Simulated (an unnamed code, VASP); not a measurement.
SnS in VASP and in the unnamed code

File INCAR:

```
  PREC = Accurate
  ENCUT = 520
  EDIFF = 1E-7
  ISMEAR = 0
  SIGMA = 0.05
  LREAL = F
  LASPH = T
  NELM = 100
  ALGO = Fast
  ISIF = 2
  LWAVE = F
  LCHARG = T
  LELF = T
  LVHAR = T
  NBANDS = 17
```

Contents of KPOINTS:

```
regular mesh
0
Gamma
  8 8 8
```

Contents of POSCAR:

```
SnS
1.0
    0.0000000000      2.6680000000      3.0160000000
    2.6680000000      0.0000000000      3.0160000000
    2.6680000000      2.6680000000      0.0000000000
Sn S
1 1
Direct
    0.5000000000      0.5000000000      0.5000000000
    0.0000000000      0.0000000000      0.0000000000
```

Input for the unnamed code:

```yaml
crystal:
  lattice:
    - [0.0, 2.668, 3.016]
    - [2.668, 0.0, 3.016]
    - [2.668, 2.668, 0.0]
  atoms:
    - { symbol: Sn, position: [0.5, 0.5, 0.5] }
    - { symbol: S, position: [0.0, 0.0, 0.0] }
basis:
  ecutwfc: 420
kpoints:
  mp_grid: { grid: [8, 8, 8] }
hamiltonian:
  xc: lda
scf:
  occupations: { method: gaussian, width: 0.05 }
output:
  forces: true
  stress: true
  eigenvalues: true
```

Change from the starting cell: strain -0.080 along x and y, +0.040 along z, atoms carried along.

Alike in both runs: task single point; functional LDA; k mesh 8 × 8 × 8; occupations gaussian, width 0.05 eV; no spin polarisation.

|  | VASP | unnamed code |
| --- | --- | --- |
| version | VASP 6.6.1 | unnamed code |
| potentials or method | VASP PAW LDA potentials, release 64 (Sn_d, S) | scalar-relativistic, plane waves, PAW |
| plane-wave cutoff (eV) | 520 | 420 |
| valence electrons in the cell | 20 | 20 |

|  | VASP | unnamed code | unnamed code less VASP |
| --- | --- | --- | --- |
| gap on the k mesh at the Fermi level (eV) | none | none | - |
| pressure (GPa) | 7.9 | 7.9 | -0.07 |
| largest component of the traceless stress (GPa) | 12.80 | 12.73 | -0.067 |

A gap of «none» marks a metal or a gap that the smearing closes.
